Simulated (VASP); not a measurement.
# VO2 (P-1) in VASP: further runs

The runs below take VO2 through single point, with PBE.

Everything below comes from runs of VASP 6.6.1. Logs are shortened: lines on timing, memory, paths and dates and some standing lists are left out, and cuts for length are marked.

### Step 1. Starting point

The typed cell holds 12 atoms: a = 2.933 Å, b = 7.360 Å, c = 7.415 Å, α = 88.48°, β = 80.02°, γ = 81.12°.

The cell comes from a database or a generator and needn't be the stable form of this composition.

### Step 2. Single point, PBE, collinear spin, ferromagnetic start

File INCAR:

```
SYSTEM = VO2
PREC = Accurate
ENCUT = 520
EDIFF = 1E-6
ISMEAR = 0
SIGMA = 0.014
LREAL = .FALSE.
LASPH = .TRUE.
NELM = 120
ALGO = Normal
ISIF = 2
LWAVE = .FALSE.
LCHARG = .FALSE.
ISPIN = 2
MAGMOM = 2 2 2 2 0 0 0 0 0 0 0 0
LORBIT = 11
LMAXMIX = 4
GGA = PE
```

File KPOINTS:

```
Automatic mesh
0
G
  9 4 4
  0 0 0
```

File POSCAR:

```
VO2
1.0
    2.9329758316      0.0000000000      0.0000000000
    1.1360450753      7.2714389683      0.0000000000
    1.2852847773     -0.0014234636      7.3028941829
V O
4 8
Direct
    0.3329010000      0.8188680000      0.4814250000
    0.8263880000      0.5185210000      0.8194710000
    0.1736120000      0.4814790000      0.1805290000
    0.6670990000      0.1811320000      0.5185750000
    0.2148120000      0.6341700000      0.9461700000
    0.8240000000      0.9461110000      0.3663330000
    0.7851880000      0.3658300000      0.0538300000
    0.1760000000      0.0538890000      0.6336670000
    0.1300160000      0.2962240000      0.3805010000
    0.5186040000      0.6210170000      0.2937060000
    0.4813960000      0.3789830000      0.7062940000
    0.8699840000      0.7037760000      0.6194990000
```

Potentials or basis: VASP PAW PBE potentials, release 64 (V_sv, O).

The run is started by

```
$ cat potpaw_PBE.64/V_sv/POTCAR potpaw_PBE.64/O/POTCAR > POTCAR
$ mpirun -np 1 vasp_std > vasp.out
```

OUTCAR:

```text
SYSTEM = VO2
   PREC = Accurate
   ENCUT = 520
   EDIFF = 1E-6
   ISMEAR = 0
   LREAL = .FALSE.
   LASPH = .TRUE.
   NELM = 120
   ISIF = 2
   ISPIN = 2
   LORBIT = 11
   GGA = PE

 ion  position               nearest neighbor table
   1  0.333  0.819  0.481-  12 1.85   6 1.90   6 1.95  10 1.99   8 2.04  12 2.09
   2  0.826  0.519  0.819-  11 1.86   5 1.90   5 1.95  12 1.99   7 2.04  11 2.08
   3  0.174  0.481  0.181-  10 1.86   7 1.90   7 1.95   9 1.99   5 2.04  10 2.08
   4  0.667  0.181  0.519-   9 1.85   8 1.90   8 1.95  11 1.99   6 2.04   9 2.09
   5  0.215  0.634  0.946-   2 1.90   2 1.95   3 2.04
   6  0.824  0.946  0.366-   1 1.90   1 1.95   4 2.04
   7  0.785  0.366  0.054-   3 1.90   3 1.95   2 2.04
   8  0.176  0.054  0.634-   4 1.90   4 1.95   1 2.04
   9  0.130  0.296  0.381-   4 1.85   3 1.99   4 2.09
  10  0.519  0.621  0.294-   3 1.86   1 1.99   3 2.08
  11  0.481  0.379  0.706-   2 1.86   4 1.99   2 2.08
  12  0.870  0.704  0.619-   1 1.85   2 1.99   1 2.09

  LATTYP: Found a triclinic cell.
 ALAT       =     7.4901792243
 B/A-ratio  =     1.3761644878
 C/A-ratio  =     0.3915761885
 COS(alpha) =     0.0144784415
 COS(beta)  =     0.2399049078
 COS(gamma) =     0.6884425336

  Lattice vectors:

 A1 = (  -1.7969307563,   7.2714389683,   0.0000000000)
 A2 = (  -0.1492397020,   7.2728624319,  -7.3028941829)
 A3 = (  -2.9329758316,   0.0000000000,   0.0000000000)

Analysis of symmetry for initial positions (statically):
=====================================================================
 Subroutine PRICEL returns:
 Original cell was already a primitive cell.

 Routine SETGRP: Setting up the symmetry group for a
 triclinic supercell.

 Subroutine GETGRP returns: Found  2 space group operations
 (whereof  2 operations were pure point group operations)
 out of a pool of  2 trial point group operations.

The static configuration has the point symmetry S_2 .

Analysis of symmetry for dynamics (positions and initial velocities):
=====================================================================
 Subroutine PRICEL returns:
 Original cell was already a primitive cell.

 Routine SETGRP: Setting up the symmetry group for a
 triclinic supercell.

 Subroutine GETGRP returns: Found  2 space group operations
 (whereof  2 operations were pure point group operations)
 out of a pool of  2 trial point group operations.

[... 188 lines left out ...]
 fundamental gap:      0.0070336402
 Fermi energy:         3.2571870048

 spin component 1

 k-point     1 :       0.0000    0.0000    0.0000
  band No.  band energies     occupation
      1     -62.8087      1.00000
      2     -62.7933      1.00000
      3     -62.7920      1.00000
      4     -62.7767      1.00000
      5     -36.7184      1.00000
      6     -36.6946      1.00000
[... 1549 lines left out ...]
     61       5.7109      0.00000
     62       5.7525      0.00000

 [... further k-points ...]

 spin component 2

 k-point     1 :       0.0000    0.0000    0.0000
  band No.  band energies     occupation
      1     -61.6889      1.00000
      2     -61.6728      1.00000
      3     -61.6683      1.00000
      4     -61.6523      1.00000
      5     -35.8202      1.00000
      6     -35.8133      1.00000
[... 1549 lines left out ...]
     61       6.2617      0.00000
     62       6.3163      0.00000

 [... further k-points ...]

 [bands above 62 left out]

------------------------ aborting loop because EDIFF is reached ----------------------------------------

  FORCE on cell =-STRESS in cart. coord.  units (eV):
  Direction    XX          YY          ZZ          XY          YZ          ZX
  --------------------------------------------------------------------------------------
  -------------------------------------------------------------------------------------
  Total       -7.6620750     -5.2695267     -5.4537445      3.0758755      0.0739298      0.7690834
  in kB      -78.8193998    -54.2073696    -56.1024101     31.6413849      0.7605120      7.9115238
  external PRESSURE =     -63.0430598 kB  Pullay stress =       0.0000000 kB

 VOLUME and BASIS-vectors are now :
 -----------------------------------------------------------------------------
  energy-cutoff  :      520.00
  volume of cell :      155.75
      direct lattice vectors                 reciprocal lattice vectors
     2.932975832  0.000000000  0.000000000     0.340950644 -0.053268040 -0.060016548
     1.136045075  7.271438968  0.000000000     0.000000000  0.137524361  0.000026806
     1.285284777 -0.001423464  7.302894183     0.000000000  0.000000000  0.136932013

 POSITION                                       TOTAL-FORCE (eV/Angst)
 -----------------------------------------------------------------------------------
      2.52543      5.95366      3.51580        -0.117056     -0.103288     -0.470731
      4.06609      3.76923      5.98451        -0.221888      0.504020     -0.185801
      1.28821      3.50079      1.31838         0.221888     -0.504020      0.185801
      2.82888      1.31635      3.78710         0.117056      0.103288      0.470731
      2.56658      4.60998      6.90978         0.413699     -0.489530      0.079162
      3.96244      6.87907      2.67529         0.387372      0.085469      0.478673
      2.78772      2.66003      0.39311        -0.413699      0.489530     -0.079162
      1.39187      0.39095      4.62760        -0.387372     -0.085469     -0.478673
      1.20691      2.15343      2.77876         0.202523      0.342730     -0.387116
      2.60405      4.51527      2.14490         0.151510      0.332311      0.294214
      2.75025      2.75475      5.15799        -0.151510     -0.332311     -0.294214
      4.14740      5.11658      4.52414        -0.202523     -0.342730      0.387116
 -----------------------------------------------------------------------------------
    total drift:                               -0.000000      0.000000     -0.000000

  FREE ENERGIE OF THE ION-ELECTRON SYSTEM (eV)
  ---------------------------------------------------
  free  energy   TOTEN  =      -102.9426911731 eV

  energy  without entropy=     -102.9421471924  energy(sigma->0) =     -102.94241918

 total charge

# of ion       s       p       d       tot
------------------------------------------
    1        2.264   6.301   2.885  11.449
    2        2.264   6.301   2.882  11.447
    3        2.264   6.301   2.882  11.447
    4        2.264   6.301   2.885  11.449
    5        1.579   3.426   0.000   5.006
    6        1.579   3.427   0.000   5.006
    7        1.579   3.426   0.000   5.006
    8        1.579   3.427   0.000   5.006
    9        1.571   3.442   0.000   5.013
   10        1.571   3.443   0.000   5.013
   11        1.571   3.443   0.000   5.013
   12        1.571   3.442   0.000   5.013
--------------------------------------------------
tot         21.656  52.679  11.533  85.868

 magnetization (x)

# of ion       s       p       d       tot
------------------------------------------
    1        0.012   0.009   1.047   1.068
    2        0.012   0.010   1.042   1.063
    3        0.012   0.010   1.042   1.063
    4        0.012   0.009   1.047   1.068
    5       -0.001  -0.035   0.000  -0.036
    6       -0.001  -0.034   0.000  -0.035
    7       -0.001  -0.035   0.000  -0.036
    8       -0.001  -0.034   0.000  -0.035
    9       -0.002  -0.082   0.000  -0.084
   10       -0.002  -0.080   0.000  -0.083
   11       -0.002  -0.080   0.000  -0.083
   12       -0.002  -0.082   0.000  -0.084
--------------------------------------------------
tot          0.035  -0.426   4.178   3.788
```

Wall time 15 min (1 thread of Intel Xeon 6975P-C (Granite Rapids), shared host); peak memory 0.98 GiB.

What came out:

```
Free energy                                           : -102.9427 eV
Pressure                                              : -6.3 GPa
Largest force                                         : 0.646 eV/Å
Band gap on the k mesh                                : none (metal or under the smearing width)
Net moment                                            : 4.00 μB per cell
Site moments                                          : V +1.07, +1.06; O -0.04, -0.08 μB
Valence electrons inside the program's atomic spheres : V 11.45; O 5.01
```

Forces on the atoms (eV/Å):
```
V   -0.117 -0.103 -0.471
V   -0.222  0.504 -0.186
V    0.222 -0.504  0.186
V    0.117  0.103  0.471
O    0.414 -0.490  0.079
O    0.387  0.085  0.479
O   -0.414  0.490 -0.079
O   -0.387 -0.085 -0.479
O    0.203  0.343 -0.387
O    0.152  0.332  0.294
O   -0.152 -0.332 -0.294
O   -0.203 -0.343  0.387
```

Levels at points of the mesh, in eV from the Fermi level:
Spin up:
```tsv
k point	band 48	band 49	band 50	band 51	band 52	band 53	band 54	band 55	band 56	band 57
(0.00, 0.00, 0.00)	-2.11	-0.37	-0.23	-0.19	-0.19	-0.04	0.08	0.09	0.14	0.64
(0.00, 0.50, 0.00)	-2.01	-0.39	-0.33	-0.29	-0.21	0.02	0.04	0.13	0.21	0.42
(0.00, 0.00, 0.50)	-2.01	-0.45	-0.27	-0.22	-0.18	-0.04	0.05	0.16	0.22	0.34
(0.00, 0.50, 0.50)	-1.99	-0.57	-0.16	-0.15	-0.13	-0.12	0.02	0.12	0.19	0.26
```
Spin down:
| k point | band 45 | band 46 | band 47 | band 48 | band 49 | band 50 | band 51 | band 52 |
| --- | --- | --- | --- | --- | --- | --- | --- | --- |
| (0.00, 0.00, 0.00) | -2.37 | -2.31 | -2.19 | -2.16 | 0.56 | 0.81 | 0.82 | 0.88 |
| (0.00, 0.50, 0.00) | -2.54 | -2.53 | -2.12 | -2.05 | 0.59 | 0.65 | 0.83 | 0.93 |
| (0.00, 0.00, 0.50) | -2.57 | -2.55 | -2.10 | -2.05 | 0.62 | 0.63 | 0.81 | 0.94 |
| (0.00, 0.50, 0.50) | -2.59 | -2.53 | -2.30 | -2.02 | 0.67 | 0.70 | 0.76 | 0.89 |

Caveat: semilocal functionals often make such compounds metallic where correlation or magnetic order opens a gap, which also shifts bond lengths. With open d or f shells a metallic result of PBE can be an artefact of self-interaction; +U or a hybrid may open a gap.

### Step 3. Single point, PBE, collinear spin, ferromagnetic start

File INCAR:

```
SYSTEM = VO2
ALGO = Fast
EDIFF = 1E-7
ENCUT = 520
GGA = PE
ISIF = 2
ISMEAR = 0
ISPIN = 2
LASPH = .True.
LCHARG = .False.
LMAXMIX = 4
LORBIT = 11
LREAL = .False.
LWAVE = .False.
MAGMOM = 2 2 2 2 0 0 0 0 0 0 0 0
NBANDS = 66
NELM = 100
PREC = Accurate
SIGMA = 0.015
```

File KPOINTS:

```
k-points
0
Gamma
  9 4 4
  0 0 0
```

POSCAR is that of step 2.

Potentials or basis: VASP PAW PBE potentials, release 64 (V_sv, O).

The run is started by

```
$ cat potpaw_PBE.64/V_sv/POTCAR potpaw_PBE.64/O/POTCAR > POTCAR
$ mpirun -np 1 vasp_std > vasp.out
```

Run time: 28 min. Hardware: 1 thread of AMD EPYC 9R45 (Zen 5), shared host; peak memory 0.97 GiB.

Results (log left out):

- Free energy: -102.9427 eV
- Pressure: -6.3 GPa
- Largest force: 0.646 eV/Å
- Band gap on the k mesh: none (metal or under the smearing width)
- Net moment: 4.00 μB per cell
- Site moments: V +1.07, +1.06; O -0.04, -0.08 μB
- Valence electrons inside the program's atomic spheres: V 11.45; O 5.01

Forces on the atoms (eV/Å):
```
V   -0.117 -0.103 -0.471
V   -0.221  0.504 -0.186
V    0.221 -0.504  0.186
V    0.117  0.103  0.471
O    0.414 -0.489  0.079
O    0.387  0.086  0.479
O   -0.414  0.489 -0.079
O   -0.387 -0.086 -0.479
O    0.203  0.343 -0.387
O    0.152  0.333  0.294
O   -0.152 -0.333 -0.294
O   -0.203 -0.343  0.387
```

Stress tensor (GPa, compression positive):
```
-7.88  3.16  0.79
 3.16 -5.42  0.08
 0.79  0.08 -5.61
```

Levels at points of the mesh, in eV from the Fermi level:
Spin up:
```tsv
k point	band 49	band 50	band 51	band 52	band 53	band 54	band 55	band 56
(0.00, 0.00, 0.00)	-0.37	-0.23	-0.19	-0.19	-0.04	0.08	0.09	0.14
(0.00, 0.50, 0.00)	-0.39	-0.33	-0.29	-0.21	0.02	0.04	0.13	0.21
(0.00, 0.00, 0.50)	-0.45	-0.27	-0.22	-0.18	-0.04	0.05	0.16	0.22
(0.00, 0.50, 0.50)	-0.57	-0.16	-0.15	-0.14	-0.12	0.02	0.12	0.19
```
Spin down:
```
           k point  band 45  band 46  band 47  band 48  band 49  band 50  band 51  band 52
(0.00, 0.00, 0.00)    -2.37    -2.31    -2.19    -2.16     0.56     0.81     0.82     0.88
(0.00, 0.50, 0.00)    -2.54    -2.53    -2.12    -2.05     0.59     0.65     0.83     0.93
(0.00, 0.00, 0.50)    -2.57    -2.55    -2.10    -2.05     0.62     0.63     0.81     0.94
(0.00, 0.50, 0.50)    -2.59    -2.53    -2.30    -2.03     0.67     0.70     0.76     0.89
```

Caveat: semilocal functionals often make such compounds metallic where correlation or magnetic order opens a gap, which also shifts bond lengths. With open d or f shells a metallic result of PBE can be an artefact of self-interaction; +U or a hybrid may open a gap.

### Step 4. Single point, PBE, collinear spin, ferromagnetic start

File INCAR:

```
ALGO = Fast
EDIFF = 1E-6
ENCUT = 520
GGA = PE
ISIF = 2
ISMEAR = 0
ISPIN = 2
LASPH = True
LCHARG = False
LMAXMIX = 4
LORBIT = 11
LREAL = False
LWAVE = False
MAGMOM = 2 2 2 2 0 0 0 0 0 0 0 0
NBANDS = 66
NELM = 150
PREC = Accurate
SIGMA = 0.012
```

File KPOINTS:

```
k-points
0
Gamma
  9 4 4
```

POSCAR is that of step 3.

The run is started by

```
$ cat potpaw_PBE.64/V_sv/POTCAR potpaw_PBE.64/O/POTCAR > POTCAR
$ mpirun -np 1 vasp_std > vasp.out
```

Run time: 17 min. Hardware: 1 thread of Intel Xeon 6975P-C (Granite Rapids), shared host; peak memory 1 GiB.

Results (log left out):

- Free energy: -102.9426 eV
- Pressure: -6.3 GPa
- Largest force: 0.646 eV/Å
- Band gap on the k mesh: none (metal or under the smearing width)
- Net moment: 4.00 μB per cell
- Site moments: V +1.07, +1.06; O -0.04, -0.08 μB
- Valence electrons inside the program's atomic spheres: V 11.45; O 5.01

Forces on the atoms (eV/Å):
```
V   -0.118 -0.103 -0.471
V   -0.223  0.504 -0.186
V    0.223 -0.504  0.186
V    0.118  0.103  0.471
O    0.414 -0.490  0.078
O    0.387  0.085  0.479
O   -0.414  0.490 -0.078
O   -0.387 -0.085 -0.479
O    0.202  0.343 -0.387
O    0.151  0.332  0.294
O   -0.151 -0.332 -0.294
O   -0.202 -0.343  0.387
```

Stress tensor (GPa, compression positive):
```
-7.88  3.16  0.79
 3.16 -5.42  0.08
 0.79  0.08 -5.61
```

Levels at points of the mesh, in eV from the Fermi level:
Spin up:
```csv
k point,band 48,band 49,band 50,band 51,band 52,band 53,band 54,band 55,band 56,band 57
"(0.00, 0.00, 0.00)",-2.11,-0.37,-0.23,-0.19,-0.19,-0.04,0.08,0.09,0.14,0.64
"(0.00, 0.50, 0.00)",-2.01,-0.39,-0.32,-0.29,-0.21,0.02,0.04,0.14,0.21,0.42
"(0.00, 0.00, 0.50)",-2.01,-0.45,-0.27,-0.22,-0.18,-0.04,0.05,0.16,0.22,0.34
"(0.00, 0.50, 0.50)",-1.99,-0.57,-0.16,-0.15,-0.13,-0.12,0.02,0.12,0.19,0.26
```
Spin down:
| k point | band 46 | band 47 | band 48 | band 49 | band 50 | band 51 |
| --- | --- | --- | --- | --- | --- | --- |
| (0.00, 0.00, 0.00) | -2.31 | -2.19 | -2.16 | 0.56 | 0.81 | 0.82 |
| (0.00, 0.50, 0.00) | -2.53 | -2.12 | -2.05 | 0.59 | 0.65 | 0.83 |
| (0.00, 0.00, 0.50) | -2.55 | -2.10 | -2.05 | 0.62 | 0.63 | 0.81 |
| (0.00, 0.50, 0.50) | -2.53 | -2.30 | -2.02 | 0.67 | 0.70 | 0.75 |

Caveat: semilocal functionals often make such compounds metallic where correlation or magnetic order opens a gap, which also shifts bond lengths.

### Step 5. Summary

```tsv
smearing	further INCAR settings	gap on the mesh (eV)	pressure (GPa)	moment (μB)	largest force (eV/Å)
gaussian 0.014 eV	ALGO = Normal; EDIFF = 1e-06	none	-6.3	4.00	0.65
gaussian 0.015 eV	ALGO = Fast; EDIFF = 1e-07; NBANDS = 66	none	-6.3	4.00	0.65
gaussian 0.012 eV	ALGO = Fast; EDIFF = 1e-06; NBANDS = 66	none	-6.3	4.00	0.65
```

Alike in all rows: task single point; level PBE; potentials or basis VASP PAW PBE potentials, release 64 (V_sv, O); spin collinear, ferromagnetic start; cell as given; k mesh 9 × 4 × 4; cutoff (eV) 520.

Every run on the cell as given and a fine mesh finds a metal.

Caveats: semilocal functionals often make such compounds metallic where correlation or magnetic order opens a gap, which also shifts bond lengths.

Absolute energies hang on the potentials; compare differences alone.
